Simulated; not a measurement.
Runs of the program on NaCrO2. The structure is trigonal, space group R-3m (No. 166). Conventional cell: a = 2.991 Å, b = 2.991 Å, c = 15.762 Å, α = 90.00°, β = 90.00°, γ = 120.00°. Cr (site symmetry -3m) is surrounded by 6 O at 2.02 Å. Na (site symmetry -3m) is surrounded by 6 O at 2.34 Å. O (site symmetry 3m) has 3 Cr at 2.02 Å as nearest neighbours. The cell is a database's computed one.

| task | level | cell | k mesh | smearing | points for each segment of the path | mesh quality | gap on the mesh (eV) | pressure (GPa) | moment (μB) | relaxed volume (Å³/atom) | largest force (eV/Å) |
| --- | --- | --- | --- | --- | --- | --- | --- | --- | --- | --- | --- |
| band structure | HSE03 | as given | 5 × 5 × 5 | fermi-dirac 0.05 eV | 4 | coarse | (b) | -0.8 | 3.00 | - | 0.28 |
| single point | PBE | as given | 10 × 10 × 10 | gaussian 0.023 eV | - | not flagged | 1.33 | 4.3 | 3.00 | - | 0.04 |
| band structure | HSEsol | as given | 5 × 5 × 5 | fermi-dirac 0.05 eV | 4 | coarse | 4.40 | -5.4 | 3.00 | - | (a) |
| relaxation of cell and atoms | PBE+D4 | relaxed | 10 × 10 × 10 | fermi-dirac 0.05 eV | - | not flagged | 1.37 | 0.0 | 3.00 | 10.30 | - |
| single point | PBE | as given | 10 × 10 × 10 | gaussian 0.027 eV | - | not flagged | 1.33 | 4.3 | 3.00 | - | 0.04 |
| relaxation of cell and atoms | RPBE+D4 | relaxed | 10 × 10 × 10 | fermi-dirac 0.05 eV | - | not flagged | 1.55 | 0.0 | 3.00 | 10.46 | - |
| relaxation of cell and atoms | revPBE+D4 | relaxed | 10 × 10 × 10 | fermi-dirac 0.05 eV | - | not flagged | 1.50 | 0.0 | 3.00 | 10.39 | - |
| single point | PBE | as given | 10 × 10 × 10 | gaussian 0.022 eV | - | not flagged | 1.33 | 4.3 | 3.00 | - | 0.04 |

Alike in all rows: potentials or basis built-in PAW; spin collinear, ferromagnetic start; cutoff (eV) 420.

Estimate the missing entries.

(a) 0.49; (b) 4.25.

Caveats: some runs use coarse meshes; a cell with one magnetic atom can't hold antiferromagnetic order, which such compounds often take; the PAW data sets come from PBE, with cores solved anew for the run's functional, which leaves a small shift of forces and pressure (some runs); the plane-wave basis is chosen anew once the cell has moved, so the energies of steps on either side of that aren't comparable (some runs); the magnetic or orbital state may not be the lowest (some runs); the k mesh misses the band edges, so the gap on the mesh is wider than the one along the path (some runs); the thresholds are loose for stress (some runs).

Wall-clock times with 4 atoms in the input: PBE single point (3 runs), 7.1 to 9.4 s each; PBE+D4 cell relaxation, 11 s; revPBE+D4 cell relaxation, 28 s; RPBE+D4 cell relaxation, 32 s; HSE03 band structure, 4 min; HSEsol band structure, 4.4 min. They ran on 2 threads of various AMD EPYC, Arm Neoverse and Intel Xeon processors. Launch command: `dft run input.yaml --threads 2 --pin off --max-ram 5632MiB --backend cpu --events-out ev --progress --plain --runs-dir out`. Each time covers all that its run computed. The hosts were shared, so the times are rough. The program was a development build.
